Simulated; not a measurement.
TiGeSb under strain

Method: DFT PBEsol, scalar-relativistic, plane waves, PAW. Settings: 420 eV cutoff, 10×10×6 k-mesh, Gaussian smearing of 0.10 eV, no spin polarisation.

Reference structure (relaxed):

```
Ti Ge Sb
1.0
     3.67434    0.00000    0.00000
     0.00000    3.67434    0.00000
     0.00000    0.00000    8.14575
Ti Ge Sb
2 2 2
Direct
  0.50000 0.00000 0.24761
  0.00000 0.50000 0.75239
  0.00000 0.00000 0.00000
  0.50000 0.50000 0.00000
  0.50000 0.00000 0.61620
  0.00000 0.50000 0.38380
```

Deformation: biaxial strain in the a-b plane, with the length and tilt of c and the atoms relaxed, all within the symmetry that the strain leaves. Energies are extrapolated to zero smearing. Stress is positive in compression, on the Cartesian axes of the cell above.

| strain (%) | ΔE (meV/atom) | a (Å) | b (Å) | c (Å) | σxx (GPa) | σyy (GPa) | σzz (GPa) |
| --- | --- | --- | --- | --- | --- | --- | --- |
| -6.0 | 124.9 | 3.454 | 3.454 | 8.439 | 19.77 | 19.77 | 0.00 |
| -4.0 | 52.8 | 3.527 | 3.527 | 8.317 | 12.40 | 12.40 | 0.01 |
| -2.0 | 12.6 | 3.601 | 3.601 | 8.226 | 5.67 | 5.67 | 0.00 |
| +0.0 | 0.0 | 3.674 | 3.674 | 8.146 | 0.01 | 0.01 | -0.01 |
| +2.0 | 11.1 | 3.748 | 3.748 | 8.072 | -4.65 | -4.65 | 0.00 |
| +4.0 | 41.8 | 3.821 | 3.821 | 8.000 | -8.34 | -8.34 | 0.01 |
| +6.0 | 88.1 | 3.895 | 3.895 | 7.922 | -11.12 | -11.12 | 0.00 |

Wall-clock times with 6 atoms in the input, where recorded: PBEsol single point, 31 s; PBEsol cell relaxation (6 runs), 2.5 to 3.5 min each. They ran on one thread of Arm Neoverse V1. The times give a sense of scale, and aren't a controlled comparison. The hosts were shared, so the times are rough. The program was a development build.
